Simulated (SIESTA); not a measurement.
The system is ThP.

```
Th P
1.0
     0.00000    2.91200    2.91200
     2.91200    0.00000    2.91200
     2.91200    2.91200    0.00000
Th P
1 1
Direct
  0.50000 0.50000 0.50000
  0.00000 0.00000 0.00000
```

```yaml
Program: SIESTA 5.4.2
Task: relaxation of cell and atoms
Functional: PBE
Potentials_or_basis: PseudoDojo 0.4 standard with unnamed-code NC actinides (PBE files)
Basis: TZP (energy shift 0.003 Ry; two zetas on semicore shells)
Grid_cutoff: 800 Ry
Energy_shift: 0.003 Ry
k_mesh: 6 × 6 × 6
Occupations: fermi-dirac, width 0.05 eV
Spin: no spin polarisation
```

At the start: pressure 5.1 GPa; volume 24.69 Å³/atom.

Where does the relaxation end?

Over 7 steps the energy falls by 15.9 meV/atom and the volume is 25.82 Å³/atom (+4.6 %); space group Fm-3m (No. 225, to 0.05 Å).

The path:
```csv
step,energy change (eV),largest force (eV/Å),pressure (GPa),volume (Å³)
1,0.0000,0.0000,5.06,49.39
2,-0.0309,0.0000,0.69,51.12
3,-0.0005,0.0000,-4.23,53.97
4,-0.0317,0.0000,0.14,51.49
5,-0.0116,0.0000,-3.25,53.42
6,-0.0318,0.0000,0.10,51.57
7,-0.0318,0.0000,0.05,51.65
```

Final structure:
```xyz
2
Lattice="0.0020 2.9568 2.9568 2.9568 0.0020 2.9568 2.9568 2.9568 0.0020" Properties=species:S:1:pos:R:3 pbc="T T T"
Th    2.9578    2.9578    2.9578
P     0.0000    0.0000    0.0000
```

Caveat: short orbitals over semicore shells can move pressures by several GPa; the basis of atomic orbitals isn't converged, which shifts pressures, moduli and gaps.

The PBE cell relaxation behind this (2 atoms in its input) took 12 min of wall time on one thread of Arm Neoverse V1. The command was `siesta ThP.fdf > ThP.out 2>&1`. The host was shared, so the time is rough.
